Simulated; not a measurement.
Two runs on MnAu

The cell is the one relaxed in the Materials Project (mp-12675), not relaxed further here; entries there can be hypothetical. The listed cell was then made from it by scaling, straining or moving an atom.

First run: DFT, PBE, PAW with the program's default frozen-core files, scalar-relativistic.

Command: `dft run input.yaml --threads 1 --pin off --max-ram 3072MiB --backend cpu --events-out ev --progress --plain --runs-dir out` The run took 46 s on 1 thread of Intel(R) Xeon(R) Platinum 8375C CPU @ 2.90GHz (Ice Lake), with other jobs on the host.

```yaml
crystal:
  lattice:
    - [3.188725, 0.0, 0.0]
    - [0.0, 3.188725, 0.0]
    - [0.0, 0.0, 3.309863]
  atoms:
    - { symbol: Mn, position: [0.509408149, 0.5, 0.5], spin: 4.0 }
    - { symbol: Au, position: [0.0, 0.0, 0.0] }
magnetization:
  spin_polarized: true
kpoints:
  mp_grid: { grid: [10, 10, 10] }
scf:
  occupations: { method: fermi_dirac, width: 0.03 }
hamiltonian:
  xc: pbe
  pseudopotentials: { kind: paw }
output:
  forces: true
  stress: true
  eigenvalues: true
  efg: { contact_densities: true }
  write_density: true
  write_potential: true
  elf: true
  volumetric_format: npy
```

Result: converged; pressure -0.97 GPa; largest force 0.114 eV/Å; moment 4.19 μB; 12 SCF iterations.

No spin–orbit coupling, which matters for the heavy atoms here.

A second input differs as follows:

```diff
@@ -13,4 +13,6 @@
 scf:
   occupations: { method: fermi_dirac, width: 0.03 }
+  NELM: 0.3
+  max_iter: 50
 hamiltonian:
   xc: pbe
@@ -21,7 +23,3 @@
   eigenvalues: true
   efg: { contact_densities: true }
-  write_density: true
-  write_potential: true
-  elf: true
-  volumetric_format: npy
```

Question: What is wrong with it, and what does the program do?

Answer: The fault is a keyword of another program. The run refused before any iteration. The log ends:
```
Error: YAML parse error: error: line 15 column 3: unknown field `NELM`, expected one of max_iter, algorithm, n_extra_bands, self_checks, convergence, lower_state_search, omitted_lower_state_checks, lower_solution_reach, mixing, occupations, eigensolver, initial_density, exx
  --> <input>:15:3
   |
13 | scf:
14 |   occupations: { method: fermi_dirac, width: 0.03 }
15 |   NELM: 0.3
   |   ^ unknown field `NELM`, expected one of max_iter, algorithm, n_extra_bands, self_checks, convergence, lower_state_search, omitted_lower_state_checks, lower_solution_reach, mixing, occupations, eigensolver, initial_density, exx
16 |   max_iter: 50
17 | hamiltonian:
   |
```
